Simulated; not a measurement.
Crystal: Cu2O (Cuprite).

```
Cu O
1.0
     4.26000    0.00000    0.00000
     0.00000    4.26000    0.00000
     0.00000    0.00000    4.26000
Cu O
4 2
Direct
  0.75000 0.25000 0.75000
  0.75000 0.75000 0.25000
  0.25000 0.75000 0.75000
  0.25000 0.25000 0.25000
  0.50000 0.50000 0.50000
  0.00000 0.00000 0.00000
```

```yaml
Program: an electronic-structure code
Task: relaxation of cell and atoms
Functional: RPBE
Dispersion: D3(BJ)
Potentials_or_basis: built-in PAW
Cutoff: "420 eV (not typed: the program's choice for these potentials)"
k_mesh: 6 × 6 × 6
Occupations: fermi-dirac, width 0.05 eV
Spin: no spin polarisation
```

At the start: volume 12.88 Å³/atom.

Problem. Where does the relaxation end?

Solution. It ends after 8 steps and the volume is 11.55 Å³/atom (-10.4 %); space group Pn-3m (No. 224, to 0.05 Å).

The path:
```tsv
step	energy change (eV)	largest force (eV/Å)	volume (Å³)
1	0.0000	0.0000	77.31
2	-0.2976	0.0000	73.21
3	-0.4039	0.0000	68.51
4	-0.4073	0.0000	69.47
5	-0.4076	0.0000	69.38
6	-0.3953	0.0000	69.38
7	-0.3956	0.0000	69.28
8	-0.3954	0.0000	69.28
```

Final structure:
```cif
data_structure
_symmetry_space_group_name_H-M 'P 1'
_symmetry_Int_Tables_number 1
_cell_length_a 4.1072
_cell_length_b 4.1072
_cell_length_c 4.1072
_cell_angle_alpha 90.000
_cell_angle_beta 90.000
_cell_angle_gamma 90.000
_cell_volume 69.28
loop_
_atom_site_label
_atom_site_type_symbol
_atom_site_fract_x
_atom_site_fract_y
_atom_site_fract_z
_atom_site_occupancy
Cu1 Cu 0.75000 0.25000 0.75000 1
Cu2 Cu 0.75000 0.75000 0.25000 1
Cu3 Cu 0.25000 0.75000 0.75000 1
Cu4 Cu 0.25000 0.25000 0.25000 1
O1 O 0.50000 0.50000 0.50000 1
O2 O 0.00000 0.00000 0.00000 1
```

Caveat: the plane-wave basis is chosen anew once the cell has moved, so the energies of steps on either side of that aren't comparable; the pressure holds a Pulay correction of +0.4 GPa for the finite cutoff; the volume moved by -10 % from the deposited cell, more than functionals usually miss; the PAW data sets come from PBE, with cores solved anew for the run's functional, which leaves a small shift of forces and pressure.

Timing: the RPBE+D3(BJ) cell relaxation behind this (6 atoms in its input) took 14 s (wall time) on 2 threads of Intel Xeon Platinum 8375C (Ice Lake), with a peak memory of 0.46 GiB. Command: `dft run input.yaml --threads 2 --pin off --max-ram 5120MiB --backend cpu --events-out ev --progress --plain --runs-dir out`. The host was shared with other jobs. The program was a development build.
